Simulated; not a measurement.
**NaBH4O4 — 17O NMR of the central transition**

Cell: a Materials Project structure (computed, not necessarily an observed phase), taken as it stands.

```cif
data_NaBH4O4
_symmetry_space_group_name_H-M 'P2_1/c'
_symmetry_Int_Tables_number 14
_cell_length_a 6.0751
_cell_length_b 10.2921
_cell_length_c 5.8416
_cell_angle_alpha 90.000
_cell_angle_beta 112.683
_cell_angle_gamma 90.000
loop_
_atom_site_label
_atom_site_type_symbol
_atom_site_symmetry_multiplicity
_atom_site_Wyckoff_symbol
_atom_site_fract_x
_atom_site_fract_y
_atom_site_fract_z
Na Na 4 e 0.7563 0.9819 0.7470
B B 4 e 0.2755 0.9087 0.7259
H9 H 4 e 0.3843 0.0929 0.8545
H13 H 4 e 0.1348 0.8075 0.9288
H17 H 4 e 0.9723 0.8796 0.4211
H21 H 4 e 0.4958 0.7486 0.8518
O25 O 4 e 0.3288 0.0473 0.6940
O29 O 4 e 0.1420 0.9001 0.8866
O33 O 4 e 0.1409 0.8547 0.4767
O37 O 4 e 0.5101 0.8412 0.8349
```

One atom of each set is listed.

Method: Kohn–Sham DFT, PBE, plane waves and PAW, scalar-relativistic, 420 eV cutoff, Γ-centred 4×3×4 k-points, Fermi–Dirac smearing 0.02 eV.

17O has I = 5/2 and Q = -25.58 mb (Pyykkö 2018); at 23.5 T its Larmor frequency is ν₀ = 135.7 MHz. Only the quadrupole interaction is simulated: positions count from each site's isotropic chemical shift, and J coupling is left out, as are shift anisotropy and dipolar coupling, which fast spinning averages.

Q: Give C_Q, η, the quadrupolar product P_Q = |C_Q|(1 + η²/3)^½, the second-order isotropic shift and the breadth of the pattern (fast magic-angle spinning) for each O site.

A: 

| site | first shell | C_Q (MHz) | η | P_Q (MHz) | δ_QIS (ppm) | breadth (kHz) |
| --- | --- | --- | --- | --- | --- | --- |
| O25 | 1 H at 0.98 Å, 1 B at 1.49 Å, angle 110°; also 1 H at 1.85 Å, 2 Na at 2.44–2.58 Å | -6.49 | 0.79 | 7.14 | -16.6 | 5.12 |
| O29 | 1 H at 0.99 Å, 1 B at 1.46 Å, angle 108°; also 2 Na at 2.32–2.33 Å | -6.43 | 0.91 | 7.26 | -17.2 | 5.19 |
| O33 | 1 H at 0.98 Å, 1 B at 1.48 Å; also 1 H at 1.69 Å, 1 Na at 2.36 Å | -6.86 | 0.79 | 7.54 | -18.5 | 5.71 |
| O37 | 1 H at 0.97 Å, 1 B at 1.49 Å, 1 Na at 2.28 Å; also 1 H at 1.81 Å | -7.98 | 0.68 | 8.58 | -24.0 | 7.48 |

δ_QIS = −(ν_Q²/30ν₀²)[I(I+1) − 3/4](1 + η²/3) × 10⁶ ppm with ν_Q = 3|C_Q|/[2I(2I−1)]; it falls as 1/B₀² in ppm, and the breadth as 1/B₀ in kHz.

The largest force is 0.3 eV/Å, so the atoms aren't at the calculated equilibrium and relaxing them would move these values.

Run time: the run behind this (40 atoms in its input) took 91 s of wall time on one thread of Arm Neoverse V2. Command: `dft run input.yaml --threads 1 --pin off --max-ram 2560MiB --backend cpu --events-out ev --progress --plain --runs-dir out`. The host was shared, and the program was a development build.
